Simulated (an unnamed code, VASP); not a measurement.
Al2Ru: VASP beside the unnamed code

```
Al Ru
1.0
    -1.58076    1.59698    4.25582
     1.54638   -1.54672    4.22454
     1.56145    1.52740   -4.23725
Al Ru
2 1
Direct
  0.63676 0.68697 0.01611
  0.31209 0.36472 0.02644
  0.00039 0.99381 0.02013
```

Change from the starting cell: kmesh displaced: [2, 2, 4] Gamma-centred.

Alike in both runs: task single point; functional r2SCAN; k mesh 2 × 2 × 4; occupations gaussian, width 0.1 eV; no spin polarisation.

|  | VASP | unnamed code |
| --- | --- | --- |
| version | VASP 6.6.1 | unnamed code |
| potentials or method | VASP PAW PBE potentials, release 64 (Al, Ru_pv) | scalar-relativistic, plane waves, PAW |
| plane-wave cutoff (eV) | 520 | 500 |
| valence electrons in the cell | 20 | 22 |

|  | VASP | unnamed code | unnamed code less VASP |
| --- | --- | --- | --- |
| gap on the k mesh at the Fermi level (eV) | 0.34 | 0.34 | +0.001 |
| least direct gap on the mesh (eV) | 0.49 | 0.49 | -0.003 |
| pressure (GPa) | -0.1 | 0.0 | +0.11 |
| largest component of the traceless stress (GPa) | 6.74 | 6.67 | -0.066 |
| rms of the force components (eV/Å) | 0.634 | 0.635 | +0.0014 |

Atom by atom the forces differ by 0.008 eV/Å (rms over components). With one functional, cell and mesh, what is left measures potentials, basis and numerics. The two sets of potentials don't hold the same shells in valence.

Caveats: the k mesh is coarse (spacing up to 1.08 Å⁻¹), so the values aren't converged; the PAW data sets were made with another functional, which shifts forces and pressure a little (VASP).

Time and hardware:

|  | VASP | unnamed code |
| --- | --- | --- |
| wall time | not given | 1.6 s |
| run on | 1 core | 1 thread |
| processor | Intel Xeon Platinum 8375C (Ice Lake) | AMD EPYC 9R45 (Zen 5) |
| launch command | `mpirun -np 1 vasp_std > vasp.out` | `dft run input.yaml --threads 1 --pin off --max-ram 2560MiB --backend cpu --events-out ev --progress --plain --runs-dir out` |

Each time is that of a single run on a host shared with other jobs, which can slow it. A time includes anything else that the run computed. The unnamed code was a development build.
